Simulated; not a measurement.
# Ti: LDA, GGA and meta-GGA on one cell

Aim: hold the geometry of Ti and change the functional (LDA, PBEsol, r²SCAN), with LAPW and PAW, to see how pressure and electronic structure move. Some runs scale the volume too.

Method: DFT, scalar-relativistic, functionals as named in each step.

## 1. Starting point

Symmetry: Im-3m, No. 229, cubic system. The conventional cell has a = 3.282 Å, b = 3.282 Å, c = 3.282 Å, α = 90.00°, β = 90.00°, γ = 90.00°. Around Ti (site symmetry m-3m) lie 8 Ti at 2.84 Å.

As a file:

```
CELL_PARAMETERS angstrom
-1.64100 1.64100 1.64100
1.64100 -1.64100 1.64100
1.64100 1.64100 -1.64100
ATOMIC_POSITIONS crystal
Ti 0.00000 0.00000 0.00000
```

## 2. LDA, LAPW

The input, input.yaml:

```yaml
crystal:
  lattice:
    - [-1.641, 1.641, 1.641]
    - [1.641, -1.641, 1.641]
    - [1.641, 1.641, -1.641]
  atoms:
    - { symbol: Ti, position: [0.0, 0.0, 0.0] }
kpoints:
  mp_grid: { grid: [17, 17, 17] }
  band_path:
    path:
      - [0.0, 0.0, 0.0]
      - [0.5, -0.5, 0.5]
      - [0.0, 0.0, 0.5]
      - [0.0, 0.0, 0.0]
      - [0.25, 0.25, 0.25]
      - [0.5, -0.5, 0.5]
      - [0.25, 0.25, 0.25]
      - [0.0, 0.0, 0.5]
    npoints: 5
scf:
  occupations: { method: fermi_dirac, width: 0.08 }
hamiltonian:
  xc: lda
  pseudopotentials: { kind: all_electron, lapw: { basis_error: 0.001 } }
output:
  forces: true
  stress: true
  eigenvalues: true
```

## 3. LDA, PAW

Changes to input.yaml since step 2:

```diff
@@ -24,3 +24,3 @@
   xc: lda
-  pseudopotentials: { kind: all_electron, lapw: { basis_error: 0.001 } }
+  pseudopotentials: { kind: paw }
 output:
@@ -29 +29,2 @@
   eigenvalues: true
+  efg: { contact_densities: true }
```

## 4. LDA, LAPW, volume × 0.96

The input, input.yaml:

```yaml
crystal:
  lattice:
    - [-1.6188216056, 1.6188216056, 1.6188216056]
    - [1.6188216056, -1.6188216056, 1.6188216056]
    - [1.6188216056, 1.6188216056, -1.6188216056]
  atoms:
    - { symbol: Ti, position: [0.0, 0.0, 0.0] }
kpoints:
  mp_grid: { grid: [17, 17, 17] }
scf:
  occupations: { method: fermi_dirac, width: 0.08 }
hamiltonian:
  xc: lda
  pseudopotentials: { kind: all_electron, lapw: { basis_error: 0.001 } }
output:
  forces: true
  stress: true
  eigenvalues: true
```

## 5. LDA, PAW, volume × 0.96

Changes to input.yaml since step 4:

```diff
@@ -13,3 +13,3 @@
   xc: lda
-  pseudopotentials: { kind: all_electron, lapw: { basis_error: 0.001 } }
+  pseudopotentials: { kind: paw }
 output:
@@ -18 +18,2 @@
   eigenvalues: true
+  efg: { contact_densities: true }
```

## 6. PBEsol, LAPW

The input, input.yaml:

```yaml
crystal:
  lattice:
    - [-1.641, 1.641, 1.641]
    - [1.641, -1.641, 1.641]
    - [1.641, 1.641, -1.641]
  atoms:
    - { symbol: Ti, position: [0.0, 0.0, 0.0] }
kpoints:
  mp_grid: { grid: [17, 17, 17] }
  band_path:
    path:
      - [0.0, 0.0, 0.0]
      - [0.5, -0.5, 0.5]
      - [0.0, 0.0, 0.5]
      - [0.0, 0.0, 0.0]
      - [0.25, 0.25, 0.25]
      - [0.5, -0.5, 0.5]
      - [0.25, 0.25, 0.25]
      - [0.0, 0.0, 0.5]
    npoints: 5
scf:
  occupations: { method: fermi_dirac, width: 0.08 }
hamiltonian:
  xc: pbesol
  pseudopotentials: { kind: all_electron, lapw: { basis_error: 0.001 } }
output:
  forces: true
  stress: true
  eigenvalues: true
```

## 7. PBEsol, PAW

Changes to input.yaml since step 6:

```diff
@@ -24,3 +24,3 @@
   xc: pbesol
-  pseudopotentials: { kind: all_electron, lapw: { basis_error: 0.001 } }
+  pseudopotentials: { kind: paw }
 output:
@@ -29 +29,2 @@
   eigenvalues: true
+  efg: { contact_densities: true }
```

## 8. r²SCAN, LAPW

Changes to input.yaml since step 7:

```diff
@@ -23,4 +23,4 @@
 hamiltonian:
-  xc: pbesol
-  pseudopotentials: { kind: paw }
+  xc: r2scan
+  pseudopotentials: { kind: all_electron, lapw: { basis_error: 0.001 } }
 output:
@@ -29,2 +29 @@
   eigenvalues: true
-  efg: { contact_densities: true }
```

## 9. r²SCAN, PAW

Changes to input.yaml since step 8:

```diff
@@ -24,3 +24,3 @@
   xc: r2scan
-  pseudopotentials: { kind: all_electron, lapw: { basis_error: 0.001 } }
+  pseudopotentials: { kind: paw }
 output:
@@ -29 +29,2 @@
   eigenvalues: true
+  efg: { contact_densities: true }
```

## 10. r²SCAN, LAPW, volume × 1.04

The input, input.yaml:

```yaml
crystal:
  lattice:
    - [-1.6625945817, 1.6625945817, 1.6625945817]
    - [1.6625945817, -1.6625945817, 1.6625945817]
    - [1.6625945817, 1.6625945817, -1.6625945817]
  atoms:
    - { symbol: Ti, position: [0.0, 0.0, 0.0] }
kpoints:
  mp_grid: { grid: [17, 17, 17] }
scf:
  occupations: { method: fermi_dirac, width: 0.08 }
hamiltonian:
  xc: r2scan
  pseudopotentials: { kind: all_electron, lapw: { basis_error: 0.001 } }
output:
  forces: true
  stress: true
  eigenvalues: true
```

## 11. r²SCAN, PAW, volume × 1.04

Changes to input.yaml since step 10:

```diff
@@ -13,3 +13,3 @@
   xc: r2scan
-  pseudopotentials: { kind: all_electron, lapw: { basis_error: 0.001 } }
+  pseudopotentials: { kind: paw }
 output:
@@ -18 +18,2 @@
   eigenvalues: true
+  efg: { contact_densities: true }
```

(Steps that only read results are left out.)

Before running it: what results should come out? Wanted: pressure, LDA; pressure, PBEsol; pressure, r²SCAN; pressure, LDA, LAPW, volume × 0.96; pressure, r²SCAN, LAPW, volume × 1.04.

**Answer**, as computed:

| quantity | value |
| --- | --- |
| pressure, LDA (LAPW) | -10.64 GPa |
| pressure, PBEsol (LAPW) | -6.51 GPa |
| pressure, r²SCAN (LAPW) | -2.65 GPa |
| pressure, LDA, LAPW, volume × 0.96 | -7.04 GPa |
| pressure, r²SCAN, LAPW, volume × 1.04 | -6.37 GPa |

In words: At the same cell the pressure rises in the order LDA (-10.6 GPa) < PBEsol (-6.5 GPa) < r²SCAN (-2.6 GPa) (LAPW): the lower it is, the smaller the cell that the functional wants. Over the pairs set side by side here (LDA, LDA, PBEsol, r²SCAN, r²SCAN), PAW stays within 0.03 GPa of LAPW.

Timing: 10 timed runs behind this took 2.4 to 8.9 s of wall time each (median 7.1 s), on one thread (processor not recorded). The program was a development build.
